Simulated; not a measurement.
Clean, relaxed (100) surface of BP, space group F-43m (No. 216) (top face towards +c; atoms held fixed, by place in the list: 1, 2, 3, 4, 5, 6, 7, 8, 9, 10, 11, 12, 13, 14, 15, 16):

```
CELL_PARAMETERS angstrom
6.41563 0.00000 0.00000
0.00000 6.41563 0.00000
0.00000 0.00000 24.93893
ATOMIC_POSITIONS crystal
P 0.50000 0.25000 0.34083
P 0.50000 0.75000 0.34083
P 0.00000 0.25000 0.34083
P 0.00000 0.75000 0.34083
B 0.25000 0.25000 0.38631
B 0.25000 0.75000 0.38631
B 0.75000 0.25000 0.38631
B 0.75000 0.75000 0.38631
P 0.75000 0.50000 0.43179
P 0.75000 0.00000 0.43179
P 0.25000 0.50000 0.43179
P 0.25000 0.00000 0.43179
B 0.50000 0.50000 0.47726
B 0.50000 0.00000 0.47726
B 0.00000 0.50000 0.47726
B 0.00000 0.00000 0.47726
P 0.00000 0.75000 0.52281
P 0.00000 0.25000 0.52281
P 0.50000 0.75000 0.52281
P 0.50000 0.25000 0.52281
B 0.75000 0.75000 0.56760
B 0.75000 0.25000 0.56760
B 0.25000 0.75000 0.56760
B 0.25000 0.25000 0.56760
P 0.25000 0.00000 0.61475
P 0.25000 0.50000 0.61475
P 0.75000 0.00000 0.61475
P 0.75000 0.50000 0.61475
B 0.00000 0.00000 0.65207
B 0.00000 0.50000 0.65207
B 0.50000 0.00000 0.65207
B 0.50000 0.50000 0.65207
```

All numbers below come from DFT r2SCAN, scalar-relativistic, plane waves, PAW. Settings: cutoff 500 eV, Γ-centred mesh 4×4×1 on the computed 32-atom cell, Gaussian smearing of 0.05 eV; no spin polarisation. The cell repeats along c with a dipole correction in the vacuum.

Zn (atom) is adsorbed on the top face, one adsorbate per 41.2 Å², and relaxed from 2 starting sites (fractions of a and b). E_ads counts from the clean slab and the free adsorbate (spin-polarised where it has unpaired electrons); negative means bound. Heights count from the highest slab atom after relaxation. Δφ is the top face's. Δp counts per cell along +c. Bonded neighbours lie within 1.25 times the sum of covalent radii (1.35 for H) and, on that scale, within 12 % of the closest. With the adsorbate the cell is lengthened along c to keep the vacuum.

| start | ends at | E_ads (eV) | height (Å) | shortest contact | Δφ (eV) | Δp (e·Å) |
| --- | --- | --- | --- | --- | --- | --- |
| top (B) at (0.50, 0.50) | (0.50, 0.50), 1 bonded neighbour (B) | -1.97 | 1.86 | Zn–B 1.98 Å | -1.38 | +0.320 |
| hollow (P-B) at (0.12, 0.75) | (0.00, 0.75), 2 bonded neighbours (B), largest slab move 0.8 Å | -6.51 | 1.15 | Zn–B 2.02 Å | -1.43 | +0.329 |

Among the sites tried, the lowest end comes from the hollow (P-B) at (0.12, 0.75) start; other sites may lie lower.

Each end is the local minimum or symmetric point that its start leads to. The slab is only 7.9 Å thick, so the energies aren't converged with thickness.

Wall-clock times, where recorded: r2SCAN cell relaxation (2 atoms), 14 s on 2 threads; r2SCAN single point, 36 s on 4 threads; r2SCAN relaxation (3 runs, 32 to 33 atoms), 1.9 to 4.8 min each on 4 threads. They ran on various AMD EPYC and Intel Xeon processors (where recorded). Launch command of the longest: `dft run input.yaml --threads 4 --pin off --max-ram 10240MiB --backend cpu --events-out ev --progress --plain --runs-dir out`. This isn't a like-for-like benchmark. Some hosts were shared, so the times are rough. The program was a development build.
